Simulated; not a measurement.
# K2OsCl4O2: reading a single point

```
K Os O Cl
1.0
    -3.46300    3.46300    4.33532
     3.46300   -3.46300    4.33532
     3.46300    3.46300   -4.33532
K Os O Cl
2 1 2 4
Direct
  0.75000 0.25000 0.50000
  0.25000 0.75000 0.50000
  0.00000 0.00000 0.00000
  0.19990 0.19990 0.00000
  0.80010 0.80010 0.00000
  0.24060 0.24060 0.48120
  0.24060 0.75940 0.00000
  0.75940 0.75940 0.51880
  0.75940 0.24060 0.00000
```

The numbers come from plane-wave PAW DFT: PBE, no spin polarisation, 420 eV, 6×6×6 Γ-centred k points, fermi-dirac occupations (width 0.1 eV). Nothing was relaxed.

Question: Metal or insulator? Give the gap.

Answer: The gap is 1.60 eV, direct at the points sampled.

Question: Give the Bader charges.

Answer: Bader charges in e: K +0.87, Os +2.02, Cl -0.55, O -0.78. In the mean Os gives up most and O takes most.

Question: Which atom feels the largest force, and which way?

Answer: The largest is on O4 (and as large on other atoms): 0.87 eV/Å, components (0.00, 0.00, 0.87). It makes 180° with the line to a nearest neighbour, Os3 at 1.73 Å, pointing away from it.

Question: Is the cell too large or too small?

Answer: The pressure is 3.7 GPa (compression positive), so with the atoms held at these fractions the cell would first expand; the forces are large, so a full relaxation may end otherwise.

Origin: a database entry at a rescaled volume. Caveats: no spin-orbit coupling, which can shift this gap by tenths of an eV.

Cost: 94 s on 1 thread of Arm Neoverse V1, on a shared host, peak memory 0.69 GiB (start from a saved density). The time holds forces, stress, Bader, DOS, bands, ELF.
